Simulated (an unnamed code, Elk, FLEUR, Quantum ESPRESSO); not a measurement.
## One calculation of HfN, 4 ways

```
Hf N
1.0
     0.00000    2.25600    2.25600
     2.25600    0.00000    2.25600
     2.25600    2.25600    0.00000
Hf N
1 1
Direct
  0.00000 0.00000 0.00000
  0.50000 0.50000 0.50000
```

Alike in all runs: task equation of state; functional LDA; k mesh 10 × 10 × 10; occupations fermi-dirac, width 0.05 eV; no spin polarisation; no spin-orbit coupling. LDA stands for any of its common fits.

```tsv
program and potentials	plane-wave cutoff (eV)	notes	equilibrium volume (Å³/atom)	bulk modulus (GPa)
Elk, all-electron APW+lo, large basis	-	-	11.15	301.0
unnamed code, all-electron LAPW, scalar-relativistic	-	-	11.15	301.5
FLEUR, all-electron, FLAPW	-	-	11.15	304.2
Quantum ESPRESSO, PseudoDojo 0.4.1 SR LDA standard	1143	-	10.99	310.6
```

The equilibrium volume spans 10.99 (Quantum ESPRESSO, PseudoDojo 0.4.1 SR LDA standard) to 11.15 Å³/atom (unnamed code, all-electron LAPW, scalar-relativistic), with all-electron results at 11.15. The bulk modulus spans 301.0 (Elk, all-electron APW+lo, large basis) to 310.6 GPa (Quantum ESPRESSO, PseudoDojo 0.4.1 SR LDA standard), with all-electron results at 301.0 to 304.2.

The functional is the same throughout but for its coding, so the spread measures potentials, basis and numerics; runs on potential files found faulty are left out.

The unnamed code was a development build. The version of Quantum ESPRESSO was 7.5.
